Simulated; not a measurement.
Input and command of a plane-wave DFT calculation:

```yaml
crystal:
  lattice:
    - [0.0, 3.6745894854, 3.6745894854]
    - [3.6745894854, 0.0, 3.6745894854]
    - [3.6745894854, 3.6745894854, 0.0]
  atoms:
    - { symbol: "Y", position: [0.25, 0.25, 0.25], spin: 1.0 }
    - { symbol: "Y", position: [0.0, 0.0, 0.0], spin: 1.0 }
    - { symbol: Fe, position: [0.625, 0.625, 0.625], spin: 4.0 }
    - { symbol: Fe, position: [0.125, 0.625, 0.625], spin: 4.0 }
    - { symbol: Fe, position: [0.625, 0.125, 0.625], spin: 4.0 }
    - { symbol: Fe, position: [0.625, 0.625, 0.125], spin: 4.0 }
basis:
  ecutwfc: 420
kpoints:
  mp_grid: { grid: [8, 8, 8] }
hamiltonian:
  xc: pbe
scf:
  occupations: { method: gaussian, width: 0.1 }
  lower_state_search: "off"
output:
  forces: true
  stress: true
  eigenvalues: true
  populations: true
magnetization:
  spin_polarized: true
relax:
  adjacent_minimum: "off"
  f_tol: 0.01
  max_steps: 60
  cell: { stress_tol: 0.05 }
```

```bash
dft run input.yaml --threads 1 --pin off --max-ram 2560MiB --backend cpu --events-out ev --progress --plain --runs-dir out
```

Processor: INTEL(R) XEON(R) PLATINUM 8581C CPU @ 2.30GHz (Emerald Rapids), 1 thread, on a host shared with other jobs.

Problem. How long does it run, and how much memory does it take?

Solution. About 55 s on 1 thread of INTEL(R) XEON(R) PLATINUM 8581C CPU @ 2.30GHz (Emerald Rapids) (shared host), peak memory 0.63 GiB. It solves 63 bands at 29 k points (the mesh reduced by symmetry) with about 1893 plane waves (on the last cell), in 43 SCF iterations over 4 ionic steps.
